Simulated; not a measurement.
# HfPbO3: the effect of target pressure

HfPbO3:

```
Pb Hf O
1.0
     4.15548    0.00000    0.00000
     0.00000    4.15548    0.00000
     0.00000    0.00000    4.15548
Pb Hf O
1 1 3
Cartesian
  0.0000 0.0000 0.0000
  2.0777 2.0777 2.0777
  2.0777 2.0777 0.0000
  2.0777 0.0000 2.0777
  0.0000 2.0777 2.0777
```

The cell comes from a database or a generator and needn't be the stable form of this composition.

Alike in all runs:

- Program: an electronic-structure code
- Task: relaxation of cell and atoms
- Functional: PBEsol
- Potentials or basis: built-in PAW
- Cutoff: 420 eV (not typed: the program's choice for these potentials)
- k mesh: 7 × 7 × 7
- Occupations: fermi-dirac, width 0.05 eV
- Spin: no spin polarisation

Each run relaxes the cell or the atoms first.

Task: One run gave: relaxed volume 13.61 Å³/atom; gap on the mesh 2.79 eV. Which target pressure did it use?
A. 0 GPa
B. 5 GPa
C. 2 GPa
D. 20 GPa
E. 30 GPa

Result: B.

```csv
target pressure,relaxed volume (Å³/atom),gap on the mesh (eV)
0 GPa,13.98,2.71
2 GPa,13.82,2.75
5 GPa,13.61,2.79
10 GPa,13.28,2.81
20 GPa,12.74,2.84
30 GPa,12.29,2.87
```

Caveats: odd divisions of the mesh miss points on the zone boundary, where band edges often lie, so the gap on the mesh can be too wide; the plane-wave basis is chosen anew once the cell has moved, so the energies of steps on either side of that aren't comparable; spin-orbit coupling is left out, which as a rule narrows the gap of such compounds by several tenths of an eV; the PAW data sets come from PBE, with cores solved anew for the run's functional, which leaves a small shift of forces and pressure.

A k mesh can miss the band edges.

Cost: 6 timed runs behind this (PBEsol cell relaxation; inputs of 5 atoms) needed 15 to 18 s of wall time each (median 16 s), on 2 threads of Arm Neoverse V1. Launch command: `dft run input.yaml --threads 2 --pin off --max-ram 5632MiB --backend cpu --events-out ev --progress --plain --runs-dir out`. The hosts were shared, so the times are rough. The program was a development build.
